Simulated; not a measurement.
# PbI2

Method: PBE, scalar-relativistic; no spin polarisation; PAW, 420 eV, 8×8×2 k-mesh, Gaussian smearing of 0.05 eV; PAW files: the program's generated set soft_2.

```
Pb I
1.0
     4.67385    0.00000    0.00000
    -2.33693    4.04768    0.00000
     0.00000    0.00000   15.71363
Pb I
2 4
Direct
  0.33333 0.66667 0.00000
  0.66667 0.33333 0.50000
  0.33333 0.66667 0.38166
  0.66667 0.33333 0.88166
  0.00000 0.00000 0.61833
  0.00000 0.00000 0.11833
```

The chain of runs began from a cell as deposited in COD, expanded in volume. The relaxation kept the space group but changed the cell's proportions, one axis by 6 % at equal volume, so the results may not describe the measured structure. The database's entry of this formula in the relaxed cell's space group, P6_3mc, has axes of 4.557 × 4.557 × 13.958 Å and 41.84 Å³/atom (1963), the relaxed one 4.674 × 4.674 × 15.714 Å and 49.55.

The cell is relaxed to zero pressure at this level.

Path: Γ–M–K–Γ–A–L–H–A | L–M | H–K, with Γ = (0.000, 0.000, 0.000), M = (0.500, 0.000, 0.000), K = (0.333, 0.333, 0.000), A = (0.000, 0.000, 0.500), L = (0.500, 0.000, 0.500), H = (0.333, 0.333, 0.500) in reciprocal vectors of the calculation's cell.

Problem. Is it a metal or an insulator, and if it has a gap, where are the band edges on this path?

Solution. An insulator with a gap of 2.45 eV on the path, the valence band topping between K and Γ and the conduction band bottoming at Γ; the smallest direct gap is 2.56 eV.

Bands as a text map, energy in eV from the Fermi level (dashes), each leg drawn with the same width:
```
  2.86 |    ***************             ***************   *****************
  2.57 |   **     **********           **      *** *** *             ******
  2.29 |***  ******     ***************      **      *****     ****        
  2.00 |   ******         ***           *****         *   *********        
  1.71 |  ***              *          **               *                   
  1.43 |**                  ******** *                  *                  
  1.14 |*                    ********                    *                 
  0.86 |                                                                   
  0.57 |                                                                   
  0.29 |                                                                   
  0.00 |-------------------------------------------------------------------
 -0.29 |                                                                   
 -0.57 |                                                                   
 -0.86 |                                                                   
 -1.14 | ***           ******         **             ***                   
 -1.43 |******   *********  **********  **   ********   **         ********
 -1.71 |**********      *********************       ***************        
 -2.00 |***  *************************************** **********************
 -2.29 |*****       ** *****************            * * **                 
 -2.57 |  ****           * *          ****           * *                   
 -2.86 |   *********   ** **             *******    * *   *********        
 -3.14 |   **     ****** **            *      ****** **            ********
 -3.43 |    **      ******              *       ******             ********
 -3.71 |     ********                    ********         *********        
 -4.00 |                                                                   
 -4.29 |                                                                   
 -4.57 |                                                                   
 -4.86 |                                                                   
        Γ      M      K      Γ      A      L      H      AL       MH      K
```

Within 0.6 eV of the edges the projected states are 93 % I 5p at the top of the valence band and 82 % Pb 6p at the bottom of the conduction band. Crossing the gap moves an electron from the anion's filled p shell to the metal's empty orbitals, as in polar semiconductors.

Kohn–Sham gaps of semilocal functionals lie under measured ones, often by a third or more. These numbers lack spin–orbit coupling. The structure is layered, and this functional has no dispersion term, so the layers' spacing is poorly fixed, often too long, and so is what hangs on it.

The PBE single point behind this (6 atoms in its input) took 50 s (wall time) on 4 threads of Intel Xeon Platinum 8488C (Sapphire Rapids), with a peak memory of 1.8 GiB. Command: `dft run input.yaml --threads 4 --pin off --max-ram 7168MiB --backend cpu --events-out ev --progress --plain --runs-dir out`. The host was shared, and the program was a development build.
